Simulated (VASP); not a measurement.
Write the native input for VASP 6.6.1 that does the following.

```yaml
Task: single point
Functional: PBE
Potentials_or_basis: VASP PAW PBE potentials, release 64 (C, Li_sv)
Cutoff: 520 eV
k_mesh: 9 × 9 × 9
Occupations: fermi-dirac, width 0.05 eV
Spin: no spin polarisation
Further_INCAR_settings: ALGO = Normal; EDIFF = 1e-07; NBANDS = 15
```

The structure of LiC lies in POSCAR:

```
LiC
1.0
   -1.8260000000      2.4156000000      2.7172000000
    1.8260000000     -2.4156000000      2.7172000000
    1.8260000000      2.4156000000     -2.7172000000
C Li
2 2
Direct
    0.8731000000      0.0000000000      0.8731000000
    0.1269000000      0.0000000000      0.1269000000
    0.2640000000      0.7640000000      0.5000000000
    0.7360000000      0.2360000000      0.5000000000
```

These files were run (other wordings do the same):

INCAR

```
PREC     = Accurate       # precision mode
ENCUT    = 520            # plane-wave cutoff, eV
EDIFF    = 1E-7           # SCF threshold, eV
ISMEAR   = -1             # smearing method
SIGMA    = 0.05           # smearing width, eV
LREAL    = F              # projectors in reciprocal space
LASPH    = T              # aspherical terms in the spheres
NELM     = 80             # most SCF steps
ALGO     = Normal         # electronic algorithm
ISIF     = 2              # what is computed and relaxed
LWAVE    = F              # write WAVECAR
LCHARG   = F              # write CHGCAR
GGA      = PE             # functional
NBANDS   = 15             # bands
```

KPOINTS

```
regular mesh
0
Gamma
  9 9 9
```

Potentials or basis: VASP PAW PBE potentials, release 64 (C, Li_sv).

Run with:

```console
$ cat potpaw_PBE.64/C/POTCAR potpaw_PBE.64/Li_sv/POTCAR > POTCAR
$ mpirun -np 1 vasp_std > vasp.out
```

It gave:

```yaml
Largest_force: 2.875 eV/Å
Band_gap_on_the_k_mesh: 3.55 eV, indirect (least direct gap 3.88 eV)
```

Caveat: the standard files for N, O and F lose accuracy on very short bonds; an odd mesh through Γ misses points on the zone boundary, where band edges often lie; forces of over 1 eV/Å show positions far from the minimum, so gaps and moduli don't describe the material at rest.

It took 43 s on 1 thread of Intel(R) Xeon(R) 6975P-C (Granite Rapids), with other jobs on the host, peak memory 0.2 GiB.
